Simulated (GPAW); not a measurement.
The system is MgAl2Ge2.

```
Ge Al Mg
1.0
     4.09356    0.00000    0.00000
    -2.04678    3.54512    0.00000
     0.00000    0.00000    6.75412
Ge Al Mg
2 2 1
Direct
  0.33333 0.66667 0.24305
  0.66667 0.33333 0.75695
  0.33333 0.66667 0.63241
  0.66667 0.33333 0.36759
  0.00000 0.00000 0.00000
```

The cell comes from a database or a generator and needn't be the stable form of this composition.

| Property | Result |
| --- | --- |
| Program | GPAW 26.7.0 |
| Task | relaxation of cell and atoms |
| Functional | PBEsol |
| Dispersion | D4 |
| Potentials or basis | PAW data sets generated in the run's folder for this functional |
| Cutoff | 800 eV |
| Basis | pw |
| k mesh | 5 × 5 × 3 |
| Occupations | fermi-dirac, width 0.05 eV |
| Spin | no spin polarisation |

At the start: pressure -0.4 GPa; volume 19.60 Å³/atom.

Where does the relaxation end?

Over 9 steps the energy falls by 3.5 meV/atom and the volume is 19.23 Å³/atom (-1.9 %); space group P-3m1 (No. 164, to 0.05 Å).

Step by step:
| step | energy change (eV) | largest force (eV/Å) | pressure (GPa) | volume (Å³) |
| --- | --- | --- | --- | --- |
| 1 | 0.0000 | 0.2585 | -0.44 | 98.02 |
| 2 | -0.0020 | 0.2349 | -0.45 | 97.97 |
| 3 | -0.0131 | 0.0582 | -0.49 | 97.39 |
| 4 | -0.0134 | 0.0524 | -0.46 | 97.32 |
| 5 | -0.0158 | 0.0375 | 0.00 | 96.50 |
| 6 | -0.0159 | 0.0346 | -0.01 | 96.52 |
| 7 | -0.0165 | 0.0173 | -0.04 | 96.53 |
| 8 | -0.0169 | 0.0204 | -0.01 | 96.38 |
| 9 | -0.0173 | 0.0138 | 0.07 | 96.14 |

Final structure:
```
Ge Al Mg
1.0
     4.09111    0.00000    0.00000
    -2.04556    3.54301    0.00000
     0.00000    0.00000    6.63275
Ge Al Mg
2 2 1
Direct
  0.33333 0.66667 0.23580
  0.66667 0.33333 0.76420
  0.33333 0.66667 0.63264
  0.66667 0.33333 0.36736
  0.00000 0.00000 0.00000
```

Caveat: the real-space grid changes only in steps as the cell moves; pairwise dispersion overbinds metals, which lowers pressure and volume.

The PBEsol+D4 cell relaxation behind this (5 atoms in its input) took 5.3 min of wall time on one thread of Arm Neoverse V2. The host was shared with other jobs, which can slow a run.
